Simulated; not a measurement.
## Zn: the effect of target pressure

Crystal: Zn.

```
Zn
1.0
     0.00000    1.96478    1.96478
     1.96478    0.00000    1.96478
     1.96478    1.96478    0.00000
Zn
1
Cartesian
  0.0000 0.0000 0.0000
```

This isn't the form of Zn at room conditions, which is hcp.

Alike in all runs:

* Program: an electronic-structure code
* Task: relaxation of cell and atoms
* Functional: PBEsol
* Potentials or basis: all-electron LAPW, scalar-relativistic
* Basis error allowed: 0.001 eV/atom
* k mesh: 12 × 12 × 12
* Occupations: fermi-dirac, width 0.05 eV
* Spin: no spin polarisation

Each run relaxes the cell or the atoms first.

Problem. One run gave: relaxed volume 11.54 Å³/atom. Which target pressure did it use?
A. 10 GPa
B. 5 GPa
C. 30 GPa
D. 20 GPa
E. 0 GPa

Solution. C.

```tsv
target pressure	relaxed volume (Å³/atom)
0 GPa	14.11
5 GPa	13.41
10 GPa	12.89
20 GPa	12.12
30 GPa	11.54
```

Caveats: the volume moved by over 15 % (some runs).

Cost: 5 timed runs behind this (PBEsol cell relaxation) took 12 to 15 s of wall time each (median 12 s), on one thread of Arm Neoverse V2. The hosts were shared, and the program was a development build.
